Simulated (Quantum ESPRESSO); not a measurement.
# NdAs (Fm-3m) in Quantum ESPRESSO: equation of state

Aim: energy against volume of NdAs in PBE, for its equilibrium volume and stiffness.

All numbers are computed with Quantum ESPRESSO 7.5; they aren't measurements. Logs are shortened: lines on timing, memory, paths and dates and some standing lists are left out, and cuts for length are marked.

## Step 1: Starting point

It takes space group Fm-3m (No. 225, cubic). The conventional cell has a = 5.958 Å, b = 5.958 Å, c = 5.958 Å, α = 90.00°, β = 90.00°, γ = 90.00°. Nd (site symmetry m-3m) has 6 As at 2.98 Å as nearest neighbours. As (site symmetry m-3m) has 6 Nd at 2.98 Å as nearest neighbours.

## Step 2: Single point, PBE, collinear spin, ferromagnetic start, 24.85 Å³/atom

Input file pw.in:

```
&CONTROL
  calculation = 'scf'
  prefix = 'pwscf'
  outdir = './tmp'
  pseudo_dir = './pseudo'
  tprnfor = .true.
  tstress = .true.
  disk_io = 'nowf'
/
&SYSTEM
  ibrav = 0
  nat = 2
  ntyp = 2
  ecutwfc = 55
  ecutrho = 440
  nbnd = 19
  occupations = 'smearing'
  smearing = 'fd'
  degauss = 0.00367493
  nspin = 2
  starting_magnetization(1) = 0.2143
  starting_magnetization(2) = 0
/
&ELECTRONS
  conv_thr = 4d-10
  electron_maxstep = 120
  mixing_beta = 0.3
/
ATOMIC_SPECIES
Nd   144.2420 Nd.paw.z_14.atompaw.wentzcovitch.v1.2.upf
As    74.9216 As.pbe-n-rrkjus_psl.0.2.UPF
CELL_PARAMETERS angstrom
   0.0000000000    2.9181870179    2.9181870179
   2.9181870179    0.0000000000    2.9181870179
   2.9181870179    2.9181870179    0.0000000000
ATOMIC_POSITIONS crystal
Nd     0.0000000000    0.0000000000    0.0000000000
As     0.5000000000    0.5000000000    0.5000000000
K_POINTS automatic
8 8 8 0 0 0
```

Potentials or basis: SSSP 1.3 efficiency PBE.

The run is started by

```sh
$ OMP_NUM_THREADS=1 pw.x -in pw.in > pw.out
```

pw.out:

```text
This program is part of the open-source Quantum ESPRESSO suite
     for quantum simulation of materials; please cite
         "P. Giannozzi et al., J. Phys.:Condens. Matter 21 395502 (2009);
         "P. Giannozzi et al., J. Phys.:Condens. Matter 29 465901 (2017);
         "P. Giannozzi et al., J. Chem. Phys. 152 154105 (2020);
     in publications or presentations arising from this work. More details at

     file Nd.paw.z_14.atompaw.wentzcovitch.v1.2.upf: wavefunction(s)  6S 0P 5D 0D 0F renormalized
     Message from routine setup:
     using ibrav=0 with symmetry is DISCOURAGED, use correct ibrav instead

     G-vector sticks info
     --------------------
     sticks:   dense  smooth     PW     G-vecs:    dense   smooth      PW
     Sum        1843     925    283                52201    18499    3119

     Using Slab Decomposition

     bravais-lattice index     =            0
     lattice parameter (alat)  =       7.7988  a.u.
     unit-cell volume          =     335.4022 (a.u.)^3
     number of atoms/cell      =            2
     number of atomic types    =            2
     number of electrons       =        19.00
     number of Kohn-Sham states=           19
     kinetic-energy cutoff     =      55.0000  Ry
     charge density cutoff     =     440.0000  Ry
     scf convergence threshold =      4.0E-10
     mixing beta               =       0.3000
     number of iterations used =            8  plain     mixing
     Exchange-correlation= PBE
                           (   1   4   3   4   0   0   0)

     celldm(1)=   7.798786  celldm(2)=   0.000000  celldm(3)=   0.000000
     celldm(4)=   0.000000  celldm(5)=   0.000000  celldm(6)=   0.000000

     crystal axes: (cart. coord. in units of alat)
               a(1) = (   0.000000   0.707107   0.707107 )
               a(2) = (   0.707107   0.000000   0.707107 )
               a(3) = (   0.707107   0.707107   0.000000 )

     reciprocal axes: (cart. coord. in units 2 pi/alat)
               b(1) = ( -0.707107  0.707107  0.707107 )
               b(2) = (  0.707107 -0.707107  0.707107 )
               b(3) = (  0.707107  0.707107 -0.707107 )

     PseudoPot. # 1 for Nd read from file:
     Nd.paw.z_14.atompaw.wentzcovitch.v1.2.upf
     Pseudo is Projector augmented-wave + core cor, Zval = 14.0
     Generated using ATOMPAW code
     Shape of augmentation charge: BESSEL
     Using radial grid of 1105 points,  8 beta functions with:
                l(1) =   0
                l(2) =   0
                l(3) =   1
                l(4) =   1
                l(5) =   2
                l(6) =   2
                l(7) =   3
                l(8) =   3
     Q(r) pseudized with 0 coefficients

     PseudoPot. # 2 for As read from file:
     As.pbe-n-rrkjus_psl.0.2.UPF
     Pseudo is Ultrasoft + core correction, Zval =  5.0
     Generated using "atomic" code by A. Dal Corso  v.5.0.99 svn rev. 10869
     Using radial grid of 1209 points,  4 beta functions with:
                l(1) =   0
                l(2) =   0
                l(3) =   1
                l(4) =   1
     Q(r) pseudized with 0 coefficients

     atomic species   valence    mass     pseudopotential
     Nd               14.00   144.24200     Nd( 1.00)
     As                5.00    74.92160     As( 1.00)

     Starting magnetic structure
     atomic species   magnetization
     Nd              0.214
     As              0.000

     48 Sym. Ops., with inversion, found

   Cartesian axes

     site n.     atom                  positions (alat units)
         1        Nd     tau(   1) = (   0.0000000   0.0000000   0.0000000  )
         2        As     tau(   2) = (   0.7071068   0.7071068   0.7071068  )

     number of k points=    29  Fermi-Dirac smearing, width (Ry)=  0.0037
                       cart. coord. in units 2pi/alat
        k(    1) = (   0.0000000   0.0000000   0.0000000), wk =   0.0019531
        k(    2) = (   0.0883883   0.0883883  -0.0883883), wk =   0.0156250
        k(    3) = (   0.1767767   0.1767767  -0.1767767), wk =   0.0156250
        k(    4) = (   0.2651650   0.2651650  -0.2651650), wk =   0.0156250
        k(    5) = (  -0.3535534  -0.3535534   0.3535534), wk =   0.0078125
        k(    6) = (   0.1767767   0.0000000   0.0000000), wk =   0.0117188
[... 21 lines left out ...]
        k(   28) = (  -0.7071068   0.1767767  -0.0000000), wk =   0.0234375
        k(   29) = (  -0.7071068   0.3535534   0.0000000), wk =   0.0117188

     Dense  grid:    52201 G-vectors     FFT dimensions: (  54,  54,  54)

     Smooth grid:    18499 G-vectors     FFT dimensions: (  40,  40,  40)

     Generating pointlists ...
     new r_m :   0.2917 (alat units)  2.2748 (a.u.) for type    1
     new r_m :   0.2917 (alat units)  2.2748 (a.u.) for type    2

     Initial potential from superposition of free atoms

     starting charge      18.9936, renormalised to      19.0000
     Starting wfcs are   36 randomized atomic wfcs

     Self-consistent Calculation

     iteration #  1     ecut=    55.00 Ry     beta= 0.30
     Davidson diagonalization with overlap
     ethr =  1.00E-02,  avg # of iterations =  2.2

     Threshold (ethr) on eigenvalues was too large:
     Diagonalizing with lowered threshold

     Davidson diagonalization with overlap
     ethr =  5.28E-04,  avg # of iterations =  2.8

     total energy              =    -555.72319684 Ry
     estimated scf accuracy    <       0.09724865 Ry

     total magnetization       =     3.00 Bohr mag/cell
     absolute magnetization    =     3.22 Bohr mag/cell

     iteration #  2     ecut=    55.00 Ry     beta= 0.30
     Davidson diagonalization with overlap
     ethr =  5.12E-04,  avg # of iterations =  1.6
[... 244 lines left out ...]
     total magnetization       =     3.00 Bohr mag/cell
     absolute magnetization    =     3.33 Bohr mag/cell

     iteration # 27     ecut=    55.00 Ry     beta= 0.30
     Davidson diagonalization with overlap
     ethr =  8.69E-12,  avg # of iterations =  2.2

     Magnetic moment per site  (integrated on atomic sphere of radius R)
     atom   1 (R=0.292)  charge= 11.2257  magn=  3.0273
     atom   2 (R=0.292)  charge=  3.9506  magn= -0.1485

     End of self-consistent calculation

 ------ SPIN UP ------------

          k = 0.0000 0.0000 0.0000 (  2277 PWs)   bands (ev):

   -26.3577  -7.3404  -7.3404  -7.3404   0.2043   9.8319   9.8319   9.8319
    10.4317  10.7184  10.7184  10.7184  12.2031  12.2031  12.2031  12.5391
    12.5391  12.5391  13.2011

          k = 0.0884 0.0884-0.0884 (  2304 PWs)   bands (ev):

   -26.3527  -7.4328  -7.3461  -7.3461   0.4234   9.4650   9.7029   9.7029
    10.4263  10.6780  10.6780  10.7194  11.2889  11.4964  11.4964  12.6207
    12.6207  12.9847  14.5851
[... 103 lines left out ...]
          k = 0.0000-0.5303 0.5303 (  2319 PWs)   bands (ev):

   -26.3134  -7.6888  -7.6457  -7.4607   1.1941   8.4837   9.0613   9.3660
    10.4716  10.5665  10.5739  10.6275  10.6298  10.6327  10.9531  12.5861
    15.3693  15.8263  16.3756

          k =-0.7071 0.0000 0.0000 (  2298 PWs)   bands (ev):

   -26.3126  -7.7598  -7.5063  -7.5063   0.8239   9.1085   9.8045   9.8045
    10.1707  10.5795  10.5915  10.6245  10.6245  10.6257  11.7068  11.7068
    14.4706  16.0365  16.0365

          k = 0.3536 0.1768 0.0000 (  2315 PWs)   bands (ev):

   -26.3317  -7.6729  -7.4550  -7.3853   1.1344   7.9675   9.2478   9.4958
    10.4279  10.5816  10.6086  10.6663  10.6964  10.8220  10.9648  12.5850
    14.4318  14.9965  15.1395
[... 25 lines left out ...]
          k = 0.0000-0.3536 0.5303 (  2308 PWs)   bands (ev):

   -26.3157  -7.7193  -7.6042  -7.4509   1.3726   7.9765   9.0434   9.1112
    10.5166  10.5272  10.5872  10.6172  10.6483  10.6517  10.8100  14.0509
    14.1218  15.7777  15.8248

          k =-0.7071 0.1768-0.0000 (  2302 PWs)   bands (ev):

   -26.3125  -7.7235  -7.5442  -7.5260   1.0144   9.0795   9.2076   9.3855
    10.4195  10.5671  10.5918  10.6190  10.6254  10.6325  11.0637  12.4215
    15.2570  15.5376  16.0440

          k =-0.7071 0.3536 0.0000 (  2328 PWs)   bands (ev):

   -26.3124  -7.6346  -7.6346  -7.5455   1.2220   8.5508   9.1058   9.1058
    10.5233  10.5233  10.6052  10.6052  10.6250  10.6494  10.8438  14.0284
    14.0284  15.6940  16.0515

 ------ SPIN DOWN ----------

          k = 0.0000 0.0000 0.0000 (  2277 PWs)   bands (ev):

   -24.9347  -6.2713  -6.2713  -6.2713   0.1337  10.6567  10.6567  10.6567
    12.6043  12.6043  12.6043  12.6053  12.8829  12.8829  12.8829  13.5640
    13.7603  13.7603  13.7603

          k = 0.0884 0.0884-0.0884 (  2304 PWs)   bands (ev):

   -24.9289  -6.3855  -6.2773  -6.2773   0.3674   9.8992  10.2298  10.2298
    12.2994  12.6011  12.6011  12.8330  12.8842  12.9258  12.9258  13.2898
    13.2898  13.8352  15.0198
[... 103 lines left out ...]
          k = 0.0000-0.5303 0.5303 (  2319 PWs)   bands (ev):

   -24.8828  -6.6699  -6.6341  -6.4074   1.0979   8.6285   9.2025   9.5277
    11.9140  12.6301  12.6554  12.7309  12.7408  12.9299  12.9478  13.5631
    16.0050  16.3640  16.8287

          k =-0.7071 0.0000 0.0000 (  2298 PWs)   bands (ev):

   -24.8819  -6.7507  -6.4610  -6.4610   0.6929   9.2397  10.3359  10.3359
    10.5314  12.6799  12.6826  12.7403  12.7403  12.9319  13.3155  13.3155
    14.8860  16.7122  16.7122

          k = 0.3536 0.1768 0.0000 (  2315 PWs)   bands (ev):

   -24.9043  -6.6725  -6.4025  -6.3205   1.0896   8.0632   9.4107   9.7771
    11.9670  12.6426  12.6446  12.7513  12.7689  12.9127  12.9486  13.5114
    14.8950  15.4988  15.6633
[... 25 lines left out ...]
          k = 0.0000-0.3536 0.5303 (  2308 PWs)   bands (ev):

   -24.8855  -6.7222  -6.5733  -6.3974   1.2975   8.0858   9.1310   9.2741
    12.4307  12.4668  12.6760  12.7179  12.7548  12.8956  12.9274  14.6282
    14.6840  16.2223  16.4045

          k =-0.7071 0.1768-0.0000 (  2302 PWs)   bands (ev):

   -24.8818  -6.7093  -6.5045  -6.4904   0.9015   9.2164   9.4049   9.6196
    11.5993  12.6313  12.6905  12.7321  12.7430  12.9312  13.0159  13.5294
    15.6820  16.1183  16.7216

          k =-0.7071 0.3536 0.0000 (  2328 PWs)   bands (ev):

   -24.8817  -6.6080  -6.6080  -6.5192   1.1283   8.6375   9.2666   9.2666
    12.4039  12.4039  12.7117  12.7117  12.7549  12.9120  12.9304  14.5885
    14.5885  16.1117  16.7311

     the Fermi energy is    10.6074 ev

!    total energy              =    -555.76181596 Ry
     estimated scf accuracy    <          2.1E-10 Ry
     smearing contrib. (-TS)   =      -0.01126853 Ry
     internal energy E=F+TS    =    -555.75054743 Ry

     The total energy is F=E-TS. E is the sum of the following terms:
     one-electron contribution =     -22.38376597 Ry
     hartree contribution      =      25.55690445 Ry
     xc contribution           =     -23.49800041 Ry
     ewald contribution        =    -105.70327559 Ry
     one-center paw contrib.   =    -429.72240991 Ry

     total magnetization       =     3.00 Bohr mag/cell
     absolute magnetization    =     3.33 Bohr mag/cell

     convergence has been achieved in  27 iterations

     Forces acting on atoms (cartesian axes, Ry/au):

     atom    1 type  1   force =     0.00000000    0.00000000    0.00000000
     atom    2 type  2   force =     0.00000000    0.00000000    0.00000000

     Total force =     0.000000     Total SCF correction =     0.000000

     Computing stress (Cartesian axis) and pressure

          total   stress  (Ry/bohr**3)                   (kbar)     P=       57.81
   0.00039301  -0.00000000   0.00000000           57.81       -0.00        0.00
  -0.00000000   0.00039301   0.00000000           -0.00       57.81        0.00
   0.00000000   0.00000000   0.00039301            0.00        0.00       57.81

=------------------------------------------------------------------------------=
   JOB DONE.
=------------------------------------------------------------------------------=
```

It took 3.7 min on 1 thread of Arm Neoverse V1, shared host; peak memory 0.58 GiB.

Results:

| Quantity | Value |
| --- | --- |
| Free energy | -7561.5247 eV |
| Pressure | 5.8 GPa |
| Band gap on the k mesh | none (metal or under the smearing width) |
| Net moment | 3.00 μB per cell |
| Absolute moment | 3.33 μB per cell |
| Site moments | Nd +3.03; As -0.15 μB |
| Valence electrons inside the program's atomic spheres | Nd 11.23; As 3.95 |

Caveat: the magnetic or orbital state may not be the lowest; spin-orbit coupling is left out, which moves the levels of the heavy elements; without U or exact exchange the f levels are misplaced, which can close gaps and shift moments and volumes.

## Step 3: Single point, PBE, collinear spin, ferromagnetic start, 25.38 Å³/atom

pw.in: that of step 2 with these lines changed.

```diff
@@ -32,5 +32,5 @@
 CELL_PARAMETERS angstrom
-   0.0000000000    2.9181870179    2.9181870179
-   2.9181870179    0.0000000000    2.9181870179
-   2.9181870179    2.9181870179    0.0000000000
+   0.0000000000    2.9387383078    2.9387383078
+   2.9387383078    0.0000000000    2.9387383078
+   2.9387383078    2.9387383078    0.0000000000
 ATOMIC_POSITIONS crystal
```

Potentials or basis: SSSP 1.3 efficiency PBE.

The run is started by

```sh
$ OMP_NUM_THREADS=1 pw.x -in pw.in > pw.out
```

It took 3.6 min on 1 thread of Arm Neoverse V1, shared host; peak memory 0.59 GiB.

Results (log left out):

* Free energy: -7561.5574 eV
* Pressure: 4.1 GPa
* Band gap on the k mesh: none (metal or under the smearing width)
* Net moment: 3.00 μB per cell
* Absolute moment: 3.35 μB per cell
* Site moments: Nd +3.04; As -0.15 μB
* Valence electrons inside the program's atomic spheres: Nd 11.25; As 3.98

Caveat: the magnetic or orbital state may not be the lowest; spin-orbit coupling is left out, which moves the levels of the heavy elements; without U or exact exchange the f levels are misplaced, which can close gaps and shift moments and volumes.

## Step 4: Single point, PBE, collinear spin, ferromagnetic start, 25.91 Å³/atom

pw.in: that of step 3 with these lines changed.

```diff
@@ -32,5 +32,5 @@
 CELL_PARAMETERS angstrom
-   0.0000000000    2.9387383078    2.9387383078
-   2.9387383078    0.0000000000    2.9387383078
-   2.9387383078    2.9387383078    0.0000000000
+   0.0000000000    2.9590061090    2.9590061090
+   2.9590061090    0.0000000000    2.9590061090
+   2.9590061090    2.9590061090    0.0000000000
 ATOMIC_POSITIONS crystal
```

The run is started by

```sh
$ OMP_NUM_THREADS=1 pw.x -in pw.in > pw.out
```

Wall time 3 min (1 thread of Arm Neoverse V1, shared host); peak memory 0.6 GiB.

It converged, with:

- Free energy: -7561.5797 eV
- Pressure: 2.6 GPa
- Band gap on the k mesh: none (metal or under the smearing width)
- Net moment: 3.01 μB per cell
- Absolute moment: 3.36 μB per cell
- Site moments: Nd +3.06; As -0.16 μB
- Valence electrons inside the program's atomic spheres: Nd 11.28; As 4.01

Caveat: the magnetic or orbital state may not be the lowest; spin-orbit coupling is left out, which moves the levels of the heavy elements; without U or exact exchange the f levels are misplaced, which can close gaps and shift moments and volumes.

## Step 5: Single point, PBE, collinear spin, ferromagnetic start, 26.44 Å³/atom

pw.in: that of step 4 with these lines changed.

```diff
@@ -32,5 +32,5 @@
 CELL_PARAMETERS angstrom
-   0.0000000000    2.9590061090    2.9590061090
-   2.9590061090    0.0000000000    2.9590061090
-   2.9590061090    2.9590061090    0.0000000000
+   0.0000000000    2.9790000000    2.9790000000
+   2.9790000000    0.0000000000    2.9790000000
+   2.9790000000    2.9790000000    0.0000000000
 ATOMIC_POSITIONS crystal
```

The run is started by

```sh
$ OMP_NUM_THREADS=1 pw.x -in pw.in > pw.out
```

It took 2.6 min on 1 thread of Arm Neoverse V1, shared host; peak memory 0.62 GiB.

Results (log left out):

```
Free energy                                           : -7561.5925 eV
Pressure                                              : 1.3 GPa
Band gap on the k mesh                                : none (metal or under the smearing width)
Net moment                                            : 3.01 μB per cell
Absolute moment                                       : 3.37 μB per cell
Site moments                                          : Nd +3.07; As -0.16 μB
Valence electrons inside the program's atomic spheres : Nd 11.31; As 4.04
```

Caveat: the magnetic or orbital state may not be the lowest; spin-orbit coupling is left out, which moves the levels of the heavy elements; without U or exact exchange the f levels are misplaced, which can close gaps and shift moments and volumes.

## Step 6: Single point, PBE, collinear spin, ferromagnetic start, 26.97 Å³/atom

pw.in: that of step 5 with these lines changed.

```diff
@@ -32,5 +32,5 @@
 CELL_PARAMETERS angstrom
-   0.0000000000    2.9790000000    2.9790000000
-   2.9790000000    0.0000000000    2.9790000000
-   2.9790000000    2.9790000000    0.0000000000
+   0.0000000000    2.9987290518    2.9987290518
+   2.9987290518    0.0000000000    2.9987290518
+   2.9987290518    2.9987290518    0.0000000000
 ATOMIC_POSITIONS crystal
```

Potentials or basis: SSSP 1.3 efficiency PBE.

The run is started by

```sh
$ OMP_NUM_THREADS=1 pw.x -in pw.in > pw.out
```

Run time: 2.6 min. Hardware: 1 thread of Arm Neoverse V1, shared host; peak memory 0.63 GiB.

Results (log left out):

| Item | Value |
| --- | --- |
| Free energy | -7561.5969 eV |
| Pressure | 0.0 GPa |
| Band gap on the k mesh | none (metal or under the smearing width) |
| Net moment | 3.01 μB per cell |
| Absolute moment | 3.38 μB per cell |
| Site moments | Nd +3.09; As -0.16 μB |
| Valence electrons inside the program's atomic spheres | Nd 11.34; As 4.06 |

Caveat: the magnetic or orbital state may not be the lowest; spin-orbit coupling is left out, which moves the levels of the heavy elements; without U or exact exchange the f levels are misplaced, which can close gaps and shift moments and volumes.

## Step 7: Single point, PBE, collinear spin, ferromagnetic start, 27.49 Å³/atom

pw.in: that of step 6 with these lines changed.

```diff
@@ -32,5 +32,5 @@
 CELL_PARAMETERS angstrom
-   0.0000000000    2.9987290518    2.9987290518
-   2.9987290518    0.0000000000    2.9987290518
-   2.9987290518    2.9987290518    0.0000000000
+   0.0000000000    3.0182018640    3.0182018640
+   3.0182018640    0.0000000000    3.0182018640
+   3.0182018640    3.0182018640    0.0000000000
 ATOMIC_POSITIONS crystal
```

The run is started by

```sh
$ OMP_NUM_THREADS=1 pw.x -in pw.in > pw.out
```

Wall time 2.6 min (1 thread of Arm Neoverse V1, shared host); peak memory 0.64 GiB.

The run converged. Its results:

```yaml
Free_energy: -7561.5936 eV
Pressure: -1.0 GPa
Band_gap_on_the_k_mesh: none (metal or under the smearing width)
Net_moment: 3.02 μB per cell
Absolute_moment: 3.40 μB per cell
Site_moments: Nd +3.10; As -0.17 μB
Valence_electrons_inside_the_program's_atomic_spheres: Nd 11.36; As 4.09
```

Caveat: the magnetic or orbital state may not be the lowest; spin-orbit coupling is left out, which moves the levels of the heavy elements; without U or exact exchange the f levels are misplaced, which can close gaps and shift moments and volumes.

## Step 8: Equation of state, PBE, collinear spin, ferromagnetic start

Potentials or basis: SSSP 1.3 efficiency PBE.

This step only gathers the single runs of the series.

Results:

- Equilibrium volume: 26.99 Å³/atom
- Bulk modulus: 59 GPa
- Pressure derivative of the bulk modulus: 4.3

Energy against volume, from the lowest point:
| volume (Å³/atom) | energy (meV/atom) |
| --- | --- |
| 24.851 | 36.08 |
| 25.379 | 19.73 |
| 25.908 | 8.60 |
| 26.437 | 2.18 |
| 26.966 | 0.00 |
| 27.494 | 1.63 |

Caveat: the magnetic or orbital state may not be the lowest; spin-orbit coupling is left out, which moves the levels of the heavy elements; without U or exact exchange the f levels are misplaced, which can close gaps and shift moments and volumes. Zero-point motion and thermal expansion aren't in these numbers.
